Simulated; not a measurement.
A run on Zr₃O that went wrong

The input below was meant for crystalline Zr₃O, with PBE, plane waves and PAW.

```yaml
crystal:
  lattice:
    - [2.972493526, 0.0, 0.0]
    - [-1.486246763, 2.5742549061, 0.0]
    - [0.0, 0.0, 2.743782745]
  atoms:
    - { symbol: Zr, position: [0.3333, 0.0, 0.0] }
    - { symbol: Zr, position: [0.3333, 0.3333, 0.5] }
    - { symbol: Zr, position: [0.0, 0.3333, 0.0] }
    - { symbol: Zr, position: [0.6667, 0.0, 0.5] }
    - { symbol: Zr, position: [0.6667, 0.6667, 0.0] }
    - { symbol: Zr, position: [0.0, 0.6667, 0.5] }
    - { symbol: O, position: [0.3333333333, 0.6666666667, 0.25] }
    - { symbol: O, position: [0.6666666667, 0.3333333333, 0.75] }
basis:
  ecutwfc: 420
kpoints:
  mp_grid: { grid: [6, 6, 8] }
hamiltonian:
  xc: pbe
scf:
  occupations: { method: gaussian, width: 0.1 }
  max_iter: 80
output:
  forces: true
  stress: true
  eigenvalues: true
```

Command:

```bash
dft run input.yaml --threads 2 --pin off --max-ram 5120MiB --backend cpu --events-out ev --progress --plain --runs-dir out
```

From the log (HF is the Harris–Foulkes energy, dr2 the density residual in eV):

```text
Pseudopotential: Zr, paw, valence charge 12, recommended cutoff 420 eV (normal)
Pseudopotential: O, paw, valence charge 6, recommended cutoff 420 eV (normal)
Crystal: 8 atoms, lattice volume = 20.995 Å³
Basis set: ecut = 420 eV, 405 PW (Γ), exchange–correlation on 40×40×40 points (8 copies of the dense FFT grid, shifted against one another)
Bands: 51, of which v1, the nominal top of the filled ones, is band 42 counted from 1 (41 counted from 0)
Symmetry: 12 space group operations
Space group: P6322 (ITA 182), of the structure as read, at distance tolerance 2.8e-5 Å
k-points: 35 of 288 (time reversal used)
Initial density: superposition of atomic densities, corrected by the library's trained network
SCF iter   1: HF=-25391.518861 eV  Δρ=1.21e0  dr2=1.11e2
SCF iter   2: HF=-25446.536609 eV  Δρ=5.53e-1  dr2=4.48e1
SCF iter   3: HF=-25428.108882 eV  Δρ=1.57e-1  dr2=2.22e0
SCF iter   4: HF=-25428.384622 eV  Δρ=2.47e-2  dr2=6.10e-2
   ...
SCF iter   7: HF=-25428.360380 eV  Δρ=1.33e-4  dr2=1.23e-6
SCF iter   8: HF=-25428.360356 eV  Δρ=2.53e-5  dr2=5.84e-8
SCF iter   9: F=-25428.360356 eV  HF=-25428.360356 eV  Δρ=3.13e-6  dr2=1.34e-9
SCF 1 converged in 9 iterations: F = -25428.360356 eV  dr2 = 1.34e-9
SCF converged after 9 iterations
Free energy (F): -25428.360356 eV
E sigma→0 (E₀):  -25428.354273 eV
Entropy (-TS):   -0.012166 eV (-1.521 meV/atom)
Fermi energy:    100.871028 eV
--- Forces (eV/Å), atoms counted from 1 ---
  atom   1  Zr   -83.90351315     0.00000000     0.00000000
  atom   2  Zr   -41.95175658   -72.66257386     0.00000000
  atom   3  Zr    41.95175658   -72.66257386     0.00000000
  atom   4  Zr    83.90351315    -0.00000000    -0.00000000
  atom   5  Zr    41.95175658    72.66257386     0.00000000
  atom   6  Zr   -41.95175658    72.66257386     0.00000000
  atom   7  O     -0.00000000     0.00000000    -0.00000000
  atom   8  O     -0.00000000    -0.00000000     0.00000000
--- Stress (GPa, compression-positive) ---
    11519.343226      -0.000000      -0.000000
       -0.000000   11519.343226       0.000000
       -0.000000       0.000000   11604.318858
  P = ⅓ Tr σ = 11547.6684 GPa (115476.684 kbar)
```

Problem. The run converged, but its numbers aren't those of the intended crystal and state. Why?

Solution. The fault is lattice vectors converted from bohr twice. Every length is 0.529 of its true value, so the cell is crushed to 15 % of its volume. The cure is the vectors in angstrom.

The change to the input (which also takes the iteration limit of the reference run):

```diff
 crystal:
   lattice:
-    - [2.972493526, 0.0, 0.0]
-    - [-1.486246763, 2.5742549061, 0.0]
-    - [0.0, 0.0, 2.743782745]
+    - [5.6172009101, 0.0, 0.0]
+    - [-2.8086004551, 4.8646386863, 0.0]
+    - [0.0, 0.0, 5.185]
 scf:
-  max_iter: 80
```

With the mended input the run converges and gives a pressure of 1.87 GPa, a largest force of 0.465 eV/Å, no gap. The faulty run's energy lay 102 eV per atom higher.

Time of the mended run: 25 s on 2 threads of Intel(R) Xeon(R) Processor @ 2.50GHz (Skylake/Cascade Lake), with other jobs on the host, peak memory 0.52 GiB.